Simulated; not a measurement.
# K3IO: what changed settings do

The reference input for the program (plane-wave DFT with PAW):

```yaml
crystal:
  lattice:
    - [5.29423015, 0.0, 0.0]
    - [0.0, 5.29423015, 0.0]
    - [0.0, 0.0, 5.29423015]
  atoms:
    - { symbol: K, position: [0.5, 0.0, 0.0] }
    - { symbol: K, position: [0.0, 0.0, 0.5] }
    - { symbol: K, position: [0.0, 0.5, 0.0] }
    - { symbol: I, position: [0.5, 0.5, 0.5] }
    - { symbol: O, position: [0.0, 0.0, 0.0] }
basis:
  ecutwfc: 420
kpoints:
  mp_grid: { grid: [4, 4, 4] }
hamiltonian:
  xc: pbe
scf:
  occupations: { method: gaussian, width: 0.1 }
output:
  forces: true
  stress: true
  eigenvalues: true
```

Command:

```bash
dft run input.yaml --threads 1 --pin off --max-ram 1331MiB --backend cpu --events-out ev --progress --plain --runs-dir out
```

The run converges in 7 SCF iterations on 10 irreducible k-points: pressure 0.94 GPa, gap on the sampled k-points 1.13 eV.

Settings here are deliberately varied, not converged. Each trial's input is given as a difference from the reference's; energies are extrapolated to zero smearing where there is one, and pressure is positive in compression. Charged cells sit in a uniform background, and their pressures hang on that convention.

Trial 1:

```diff
 kpoints:
-  mp_grid: { grid: [4, 4, 4] }
+  mp_grid: { grid: [1, 1, 1], shift: [0.25, 0.25, 0.25] }
 scf:
+  n_extra_bands: 5
+  algorithm: direct_min
+  max_iter: 1
+  self_checks: high
```

The run stops unconverged after 1 SCF iterations:

```text
Error: did not converge after 1 iterations: dr2 = 8.04e-3 (threshold 1.00e-7); raise `scf.max_iter`, which need not help a stalled SCF, or change the width under a smearing (`scf.occupations.width`, in either direction: another width is another result) …
```

Next try, with these keys changed back:

```diff
 scf:
-  max_iter: 1
+  max_iter: 77
```

The run converges in 7 SCF iterations on 1 irreducible k-point: energy 16.3 meV per atom below the reference, pressure 0.76 GPa, gap on the sampled k-points 3.28 eV.

Trial 2:

```diff
 hamiltonian:
-  xc: pbe
+  xc: pbesol
 scf:
+  convergence: { dr2_threshold: "1e-9 eV" }
```

The run converges in 9 SCF iterations on 10 irreducible k-points: pressure -0.39 GPa, gap on the sampled k-points 1.06 eV. It warns that the SCF threshold is loose for the stress.

Trial 3:

```diff
 kpoints:
-  mp_grid: { grid: [4, 4, 4] }
+  mp_grid: { grid: [2, 2, 2] }
+  band_path: { path: [[0, 0, 0], [0.5, 0, 0], [0.5, 0.5, 0.5]], npoints: 4 }
 scf:
-  occupations: { method: gaussian, width: 0.1 }
+  occupations: { method: fixed }
+  mixing: { ndim: 6 }
+  max_iter: 300
+  self_checks: high
```

The run converges in 7 SCF iterations on 4 irreducible k-points: energy 20.1 meV per atom above the reference, pressure 1.17 GPa, gap on the sampled k-points 1.09 eV.

Trial 4:

```diff
 basis:
-  ecutwfc: 420
+  ecutwfc: 40
+  ecutrho_ratio: 5
 kpoints:
-  mp_grid: { grid: [4, 4, 4] }
+  mp_grid: { kspacing: 1.1 }
 hamiltonian:
-  xc: pbe
+  xc: revpbe
 scf:
-  occupations: { method: gaussian, width: 0.1 }
+  occupations: { method: fixed }
+  lower_state_search: "off"
+  n_extra_bands: 3
+  algorithm: density_mixing
+  max_iter: 92
 output:
-  eigenvalues: true
+  eigenvalues: false
```

It warns that the cutoff lies under the recommended one, 420 eV for these potentials; that the bands looked metallic on the way. The run stops unconverged after 92 SCF iterations:

```text
Error: did not converge after 92 iterations: dr2 = 2.78e-1 (threshold 1.48e-7), under the density mixer `msr1`, which `scf.mixing.algorithm: auto` chose by the deck's other keys (type `scf.mixing.algorithm: msr1` to keep it); at k-index 1, counted from 0 in this SCF's own list of k-points …
```

Next try, with these keys changed back:

```diff
 basis:
-  ecutwfc: 40
+  ecutwfc: 420
```

The run converges in 7 SCF iterations on 4 irreducible k-points: pressure 2.43 GPa.

Trial 5:

```diff
+total_charge: 0.5
 hamiltonian:
+  dispersion: d4
 scf:
-  occupations: { method: gaussian, width: 0.1 }
+  occupations: { method: fermi_dirac, width: "300 K" }
+  n_extra_bands: 0
+  max_iter: 20
```

The program refuses the input:

```text
Error: inconsistent input (scf.n_extra_bands, scf.occupations.method): n_bands = 25 leaves no empty band above the 25 bands per channel that the deck's 49.5 electrons occupy, and the occupations search for the Fermi level (a smearing at a finite width, or tetrahedra): a level found among occupied bands alone can fill a metal as an insulator …
```

Next try, with these keys changed back:

```diff
 scf:
-  n_extra_bands: 0
```

The run converges in 9 SCF iterations on 10 irreducible k-points: pressure 2.06 GPa (with the neutralising background of the charged cell), no gap.

Trial 6:

```diff
 basis:
-  ecutwfc: 420
+  ecutwfc: "44 Ry"
 kpoints:
-  mp_grid: { grid: [4, 4, 4] }
+  mp_grid: { kspacing: 0.64 }
 hamiltonian:
-  xc: pbe
+  xc: rpbe
 scf:
+  mixing:
+    beta: 0.7
+    ndim: 6
+    preconditioner: kerker_dos
+    globalisation: backtrack
+  initial_density: { chi_scale: 0, normalization: atom }
+  eigensolver: { kind: davidson, full_accuracy: true }
+  max_iter: 91
```

The run converges in 11 SCF iterations on 4 irreducible k-points: pressure 2.74 GPa, gap on the sampled k-points 1.28 eV.

Trial 7:

```diff
 hamiltonian:
+  hubbard: { sites: [{ species: O, l: p, u_eff: 8.1 }], projectors: atomic }
```

The run converges in 9 SCF iterations on 10 irreducible k-points: pressure 0.27 GPa, gap on the sampled k-points 3.18 eV. Under a U the state reached may not be the lowest.

Trial 8:

```diff
 hamiltonian:
-  xc: pbe
+  xc: rpbe
```

The run converges in 7 SCF iterations on 10 irreducible k-points: pressure 2.53 GPa, gap on the sampled k-points 1.32 eV.

Trial 9:

```diff
 hamiltonian:
+  hubbard: { sites: [{ species: O, l: p, u_eff: 2.6 }] }
```

The run converges in 10 SCF iterations on 10 irreducible k-points: pressure 0.58 GPa, gap on the sampled k-points 1.65 eV.

Trial 10:

```diff
 basis:
-  ecutwfc: 420
+  ecutwfc: 510
 kpoints:
-  mp_grid: { grid: [4, 4, 4] }
+  mp_grid: { grid: [1, 1, 1] }
 hamiltonian:
-  xc: pbe
+  xc: pbesol
 scf:
-  occupations: { method: gaussian, width: 0.1 }
+  occupations: { method: fermi_dirac, width: "100 K" }
+  max_iter: 40
+relax:
+  adjacent_minimum: "off"
+  f_tol: 0.04
+  max_steps: 5
```

The relaxation ends after 1 step and 13 SCF iterations, 0.00 meV per atom in free energy under its start, at 29.68 Å³/atom: pressure 8.11 GPa, gap on the sampled k-points 0.14 eV. It warns that the SCF threshold is loose for the stress.

Trial 11:

```diff
 basis:
-  ecutwfc: 420
+  ecutwfc: "19 Ha"
+  xc_grid: 3
 kpoints:
-  mp_grid: { grid: [4, 4, 4] }
+  mp_grid: { grid: [2, 2, 2] }
 hamiltonian:
-  xc: pbe
+  xc: revpbe
 scf:
-  occupations: { method: gaussian, width: 0.1 }
+  occupations: { method: tetrahedron_uncorrected }
```

The run converges in 7 SCF iterations on 4 irreducible k-points: pressure 2.43 GPa, gap on the sampled k-points 1.26 eV. It warns that the printed bands weren't solved further after the SCF.

Trial 12 (one atom moved):

```diff
 crystal:
   atoms:
-    - { symbol: I, position: [0.5, 0.5, 0.5] }
+    - { symbol: I, position: [0.5, 0.5094442437, 0.5] }
-basis:
-  ecutwfc: 420
+basis: {}
 kpoints:
-  mp_grid: { grid: [4, 4, 4] }
+  mp_grid: { grid: [2, 5, 1] }
 hamiltonian:
+  pseudopotentials: { kind: nc }
 scf:
-  occupations: { method: gaussian, width: 0.1 }
+  occupations: { method: tetrahedron }
```

The run converges in 9 SCF iterations on 6 irreducible k-points: at 1240 eV, the cutoff that these potentials take when none is typed, pressure 2.92 GPa, largest force 0.032 eV/Å, gap on the sampled k-points 0.87 eV, on another set of potentials (valence electrons K 9, I 7, O 6; in the reference K 9, I 17, O 6). It warns that the printed bands weren't solved further after the SCF; that the mesh lowers the symmetry; that forces and stress under tetrahedra may miss the energy's slope.

Time and hardware: 15 of the runs behind this (inputs of 5 atoms; 2 unconverged or failed) lasted 1.2 to 22 s of wall time each (median 5.2 s), on one thread (processor not recorded). For example: PBEsol relaxation, 3.7 s; revPBE single point (2 runs), 3.3 to 5 s each; PBE single point (4 runs), 3.8 to 22 s each; PBE+D4 single point, 7.1 s; PBE+U single point (2 runs), 7.3 to 9.8 s each; RPBE single point (2 runs), 5.2 to 14 s each. Each time covers all that its run computed. The program was a development build.
